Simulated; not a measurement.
Starting structure of a cell relaxation (symmetry kept):

```
CELL_PARAMETERS angstrom
2.09878 1.21173 6.62064
-2.09878 1.21173 6.62064
0.00000 -2.42347 6.62064
ATOMIC_POSITIONS crystal
Ag 0.00000 0.00000 0.00000
Bi 0.50000 0.50000 0.50000
Se 0.74558 0.74558 0.74558
Se 0.25442 0.25442 0.25442
```

The calculation used DFT LDA, scalar-relativistic, plane waves, PAW.

Settings: cutoff 420 eV, Γ-centred mesh 12×12×12 on the computed 4-atom cell, Gaussian smearing of 0.01 eV; no spin polarisation.

Question: What does it relax to?

Answer: The volume falls by 2.22 Å³/atom to 23.03 Å³/atom, and the energy falls by 43.1 meV/atom. Final structure:
```cif
data_structure
_symmetry_space_group_name_H-M 'P 1'
_symmetry_Int_Tables_number 1
_cell_length_a 6.7761
_cell_length_b 6.7761
_cell_length_c 6.7761
_cell_angle_alpha 35.156
_cell_angle_beta 35.156
_cell_angle_gamma 35.156
_cell_volume 92.13
loop_
_atom_site_label
_atom_site_type_symbol
_atom_site_fract_x
_atom_site_fract_y
_atom_site_fract_z
_atom_site_occupancy
Ag1 Ag 0.00000 0.00000 0.00000 1
Bi1 Bi 0.50000 0.50000 0.50000 1
Se1 Se 0.74245 0.74245 0.74245 1
Se2 Se 0.25755 0.25755 0.25755 1
```

Spin–orbit coupling is left out, which can shift energies with elements as heavy as these.

The LDA cell relaxation behind this (4 atoms in its input) took 3 min of wall time on one thread (processor not recorded). The program was a development build.
